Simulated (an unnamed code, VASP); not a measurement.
One calculation of GaP, two programs

```xyz
4
Lattice="3.8417 0.0000 0.0000 -1.9209 3.3270 0.0000 0.0000 0.0000 6.3329" Properties=species:S:1:pos:R:3 pbc="T T T"
Ga    0.0000    2.2180    0.0003
Ga    1.9209    1.1090    3.1668
P     0.0000    2.2180    2.3682
P     1.9209    1.1090    5.5346
```

Measurements of this composition are mostly on another form, of space group No. 216.

Alike in both runs: task relaxation of cell and atoms; functional BLYP; dispersion D4; k mesh 8 × 8 × 4; occupations fermi-dirac, width 0.05 eV; no spin polarisation.

|  | VASP | unnamed code |
| --- | --- | --- |
| version | VASP 6.6.1 | unnamed code |
| potentials or method | VASP PAW PBE potentials, release 64 (Ga_d, P) | unnamed-code PAW |
| plane-wave cutoff (eV) | 600 | 420 |
| valence electrons in the cell | 36 | 36 |

|  | VASP | unnamed code | unnamed code less VASP |
| --- | --- | --- | --- |
| gap on the k mesh at the Fermi level, each at its own relaxed structure (eV) | 1.43 | 1.42 | -0.007 |
| relaxed volume (Å³/atom) | 20.18 | 20.15 | -0.034 |
| relaxed cell length with the largest relative difference (Å) | 3.835 | 3.833 | -0.0027 |

Caveats: the PAW data sets were made with another functional, which shifts forces and pressure a little (VASP); the plane-wave basis is chosen anew once the cell has moved, so the energies of steps on either side of that aren't comparable (unnamed code); the PAW data sets come from PBE, with cores solved anew for the run's functional, which leaves a small shift of forces and pressure (unnamed code). A k mesh can miss the band edges. BLYP gaps usually lie below the measured ones, often by a third to a half.

Cost of the runs:

|  | VASP | unnamed code |
| --- | --- | --- |
| wall time | not given | 15 s |
| run on | 1 core | 2 threads |
| processor | Intel Xeon 6975P-C (Granite Rapids) | Intel Xeon at 2.7 GHz |
| launch command | `mpirun -np 1 vasp_std > vasp.out` | `dft run input.yaml --threads 2 --pin off --max-ram 5632MiB --backend cpu --events-out ev --progress --plain --runs-dir out` |

Each time is that of a single run on a shared host, so it is rough. The unnamed code's time covers its whole relaxation, of 4 steps. The unnamed code was a development build. These times show the scale of the cost.
